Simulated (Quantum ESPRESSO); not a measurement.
Runs of Quantum ESPRESSO 7.5 on TaC. It takes space group Fm-3m (No. 225, cubic). Conventional cell: a = 4.446 Å, b = 4.446 Å, c = 4.446 Å, α = 90.00°, β = 90.00°, γ = 90.00°. Ta (site symmetry m-3m) is surrounded by 6 C at 2.22 Å. C (site symmetry m-3m) has 6 Ta at 2.22 Å as nearest neighbours. 

| level | k mesh | SCF threshold | symmetry | form of the LDA correlation | gap on the mesh (eV) | pressure (GPa) |
| --- | --- | --- | --- | --- | --- | --- |
| PBEsol | 10 × 10 × 10 | 4e-10 Ry | - | - | none | -2.4 |
| rSCAN | 8 × 8 × 8 | 1e-08 Ry | off | - | none | (b) |
| r2SCAN | 8 × 8 × 8 | 1e-08 Ry | off | - | none | -6.5 |
| LDA | 10 × 10 × 10 | 4e-10 Ry | - | PZ81 | none | (a) |
| SCAN | 8 × 8 × 8 | 1e-08 Ry | off | - | none | (c) |
| RPBE | 10 × 10 × 10 | 4e-10 Ry | - | - | none | 13.7 |
| PBE | 10 × 10 × 10 | 4e-10 Ry | - | - | none | 6.4 |
| AM05 | 10 × 10 × 10 | 4e-10 Ry | - | - | none | -3.7 |
| HLE16 | 10 × 10 × 10 | 4e-10 Ry | - | - | none | -48.7 |
| optB88-vdW | 10 × 10 × 10 | 4e-10 Ry | - | - | none | 1.9 |

Alike in all rows: task band structure; potentials or basis SG15 PBE 1.2; no spin polarisation; cell as given; cutoff (eV) 1197; smearing fermi-dirac 0.05 eV.

Question: Estimate the missing entries.

Answer: (a) -12.3; (b) -8.0; (c) -8.5.

Caveats: spin-orbit coupling is left out, which moves the levels of the heavy elements; the potentials were made for another functional, which shifts forces and pressure (some runs); the cell as given lies far from equilibrium (some runs); the potentials were made for a functional far from this one (some runs).

A k mesh can miss the band edges, and the runs leave out spin-orbit coupling on Ta.

A gap of «none» marks a metal or a gap under the smearing width.

Timing: 10 timed runs behind this (inputs of 2 atoms) took 46 s to 8.3 min of wall time each (median 49 s), on one thread of AMD EPYC 7B13 (Zen 3). Of these: HLE16 band structure, 46 s; AM05 band structure, 47 s; LDA band structure, 49 s; PBE band structure, 50 s; SCAN band structure, 7.7 min; rSCAN band structure, 8.3 min. The times give a sense of scale, and aren't a controlled comparison. The hosts were shared, so the times are rough.
